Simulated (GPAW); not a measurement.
# InP in GPAW: convergence with density grid spacing (A)

Input of the first run (density grid spacing (A) 0.24); the others differ in this setting and in those tied to it:

run.py

```python
from ase.dft.bandgap import bandgap
from ase.io import read, write
from ase.units import GPa
from gpaw import GPAW, PW

atoms = read('InP.xyz')

calc = GPAW(mode=PW(600),
            h=0.24,
            xc='MGGA_X_R2SCAN+MGGA_C_R2SCAN',
            kpts={'size': (5, 5, 3), 'gamma': True},
            occupations={'name': 'fermi-dirac', 'width': 0.05},
            nbands=31,
            convergence={'density': 1e-05, 'energy': 1e-05},
            maxiter=100,
            txt='gpaw.txt')
atoms.calc = calc
energy = atoms.get_potential_energy()
forces = atoms.get_forces()
stress = atoms.get_stress()
calc.write('gs.gpw')
write('result.traj', atoms)
print(f'Energy: {energy:.6f} eV')
print('Forces (eV/A):')
print(forces.round(4))
print('Stress (GPa):', (stress / GPa).round(3))
print('Fermi level:', round(calc.get_fermi_level(), 4), 'eV')
print(f'Gap: {bandgap(calc)[0]:.4f} eV, direct: {bandgap(calc, direct=True)[0]:.4f} eV')
```

InP.xyz

```xyz
4
Lattice="4.1681106533 0.0000000000 0.0000000000 -2.0840553266 3.6096897115 0.0000000000 0.0000000000 0.0000000000 6.8399900700" Properties=species:S:1:pos:R:3 pbc="T T T"
In    -0.0000000002      2.4064598078      0.0013423481
In     2.0840553269      1.2032299037      3.4213373831
P     -0.0000000002      2.4064598078      2.5636607682
P      2.0840553269      1.2032299037      5.9836558032
```

Potentials or basis: GPAW PAW data sets (gpaw-data 1.2.1), pw.

Launch:

```console
$ OMP_NUM_THREADS=1 python run.py
```

Measurements of this composition are mostly on another form, of space group No. 216.

Hardware: 1 thread of Arm Neoverse V1, with other jobs on the host.

The values tried are 0.24, 0.2, 0.17, 0.15, 0.13, 0.11, 0.09, loosest first. From which on does the energy stay within 1 meV/atom of the tightest run that finished?

From 0.2 on.

| density grid spacing (A) | energy less the tightest run, at zero smearing (meV/atom) | pressure (GPa) | largest force (eV/Å) | SCF cycles | CPU time (s) | peak memory (GiB) |
| --- | --- | --- | --- | --- | --- | --- |
| 0.24 | -2.14 | 0.01 | 0.018 | 16 | 63 | 0.29 |
| 0.2 | -0.09 | -0.03 | 0.015 | 16 | 88 | 0.3 |
| 0.17 | 0.15 | -0.05 | 0.008 | 16 | 110 | 0.32 |
| 0.15 | 0.08 | -0.05 | 0.008 | 16 | 160 | 0.34 |
| 0.13 | 0.02 | -0.05 | 0.008 | 16 | 290 | 0.39 |
| 0.11 | 0.00 | -0.04 | 0.008 | 16 | 410 | 0.45 |
| 0.09 | timed out after 700 s | - | - | - | - | - |

Against the tightest run, the pressure stays within 0.1 GPa from 0.24 on; the largest force stays within 0.005 eV/Å from 0.17 on. The tightest run that finished is the yardstick and may itself not be fully converged.

Caveat, for the tightest run too: the k mesh is coarse; the PAW data sets were made with another functional, which shifts forces and pressure a little; spin-orbit coupling is left out, which moves the levels of the heavy elements.
